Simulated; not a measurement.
LiPt under pressure: fit and missing row

LiPt, P-6m2, a = 2.760 Å, c = 4.229 Å. The structure is a COD entry; whether it is the stable form wasn't checked. The program: PBE, PAW, 420 eV, Γ-centred 18×18×10 mesh on 2 atoms, Gaussian smearing 0.10 eV; no spin polarisation. Cell and atoms are relaxed at each pressure, and no other structure is tried, so the rows at high pressure may lie past a change of phase.

| V (Å³/atom) | P (GPa) |
| --- | --- |
| ? | 39.94 |
| 12.153 | 20.01 |
| 12.900 | 10.00 |
| 13.373 | 5.00 |
| 13.700 | 2.02 |
| 13.948 | 0.01 |
| 14.231 | -2.06 |

Task: Take V0 = 13.948 Å³/atom, count pressures from its P0 = 0.01 GPa, fit the third-order Birch–Murnaghan form to the other rows, and predict the missing volume.

Result: With the Eulerian strain f = ½[(V0/V)^(2/3) − 1] and y = (P − P0)/[3f(1 + 2f)^(5/2)], the form is the line y = B0 + 1.5 B0 (B0′ − 4) f. Rows (f, y): 0.04809, 110.2; 0.02673, 109.4; 0.01423, 109.0; 0.00602, 108.0; -0.00665, 107.3. Means f = 0.01768, y = 108.78; Σ(Δf)² = 0.001746, ΣΔfΔy = 0.09314; the slope is their ratio. y = 107.8 + 53.33 f GPa, so B0 = 107.8 GPa and B0′ = 4 + 2 × (53.33)/(3 × 107.8) = 4.33. P = 39.94 GPa is met at f = 0.08140 (y = 112.14), so V = V0 (1 + 2f)^(−3/2) = 11.124 Å³/atom. The run gave 11.110 Å³/atom, so the fit is 0.014 Å³/atom too high, 0.45 % of the span of the series, against an rms of 0.001 Å³/atom on the fitted rows. The row lies outside the fitted range. A fourth-order term fitted to the same rows gives P = 39.60 GPa at this row's volume (the line 40.27, the run 39.94), no gain. Also, this row ran on the mesh 18×18×12, its neighbour on 18×18×10, which can shift it a little.

The mesh isn't the same in all rows (18×18×10, 18×18×12). Spin–orbit coupling is left out, which can shift energies with elements as heavy as these.

Run times: 7 of the runs behind this (inputs of 2 atoms) took 14 to 46 s of wall time each (median 16 s), on one thread of Arm Neoverse V1 (where recorded). Of these: PBE cell relaxation, 46 s. Launch command of the longest: `dft run input.yaml --threads 1 --pin off --max-ram 2560MiB --backend cpu --events-out ev --progress --plain --runs-dir out`. Some hosts were shared, and the program was a development build.
